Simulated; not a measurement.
CuO:

```xyz
4
Lattice="2.8795 0.0000 0.0000 0.0391 2.8793 0.0000 0.0175 0.0172 5.1763" Properties=species:S:1:pos:R:3 pbc="T T T"
Cu    0.0195    1.4396    0.0000
Cu    1.4485    0.0086    2.5882
O     2.8881    0.0177    3.8817
O     0.0479    2.8788    1.2947
```

The cell comes from a database or a generator and needn't be the stable form of this composition.

| Property | Result |
| --- | --- |
| Program | unnamed code |
| Task | relaxation of cell and atoms |
| Functional | PBE |
| Potentials or basis | built-in PAW |
| Cutoff | 420 eV (not typed: the program's choice for these potentials) |
| k mesh | 9 × 9 × 5 |
| Occupations | fermi-dirac, width 0.05 eV |
| Spin | no spin polarisation |

At the start: volume 10.73 Å³/atom.

Where does the relaxation end?

It ends after 8 steps and the volume is 11.20 Å³/atom (+4.4 %); space group P4_2/mmc (No. 131, to 0.05 Å).

Step by step:
```csv
step,energy change (eV),largest force (eV/Å),volume (Å³)
1,0.0000,0.0116,42.92
2,-0.0246,0.0084,43.84
3,-0.0291,0.0045,44.63
4,-0.0289,0.0031,44.68
5,-0.0381,0.0032,44.68
6,-0.0379,0.0004,44.79
7,-0.0378,0.0001,44.80
8,-0.0384,0.0001,44.80
```

Final structure:
```cif
data_structure
_symmetry_space_group_name_H-M 'P 1'
_symmetry_Int_Tables_number 1
_cell_length_a 2.9498
_cell_length_b 2.9497
_cell_length_c 5.1488
_cell_angle_alpha 89.962
_cell_angle_beta 89.963
_cell_angle_gamma 89.852
_cell_volume 44.80
loop_
_atom_site_label
_atom_site_type_symbol
_atom_site_fract_x
_atom_site_fract_y
_atom_site_fract_z
_atom_site_occupancy
Cu1 Cu 0.00000 0.50000 0.00000 1
Cu2 Cu 0.50000 0.00000 0.50000 1
O1 O 0.99977 0.00023 0.75000 1
O2 O 0.00023 0.99977 0.25000 1
```

Caveat: the plane-wave basis is chosen anew once the cell has moved, so the energies of steps on either side of that aren't comparable; the pressure holds a Pulay correction of +0.6 GPa for the finite cutoff; the run has no spin polarisation.

Run time: a run of the PBE cell relaxation behind this (4 atoms in its input) took 61 s of wall time on 2 threads of Arm Neoverse V1, with a peak memory of 0.49 GiB. Command: `dft run input.yaml --threads 2 --pin off --max-ram 5632MiB --backend cpu --events-out ev --progress --plain --runs-dir out`. The host was shared with other jobs. The program was a development build.
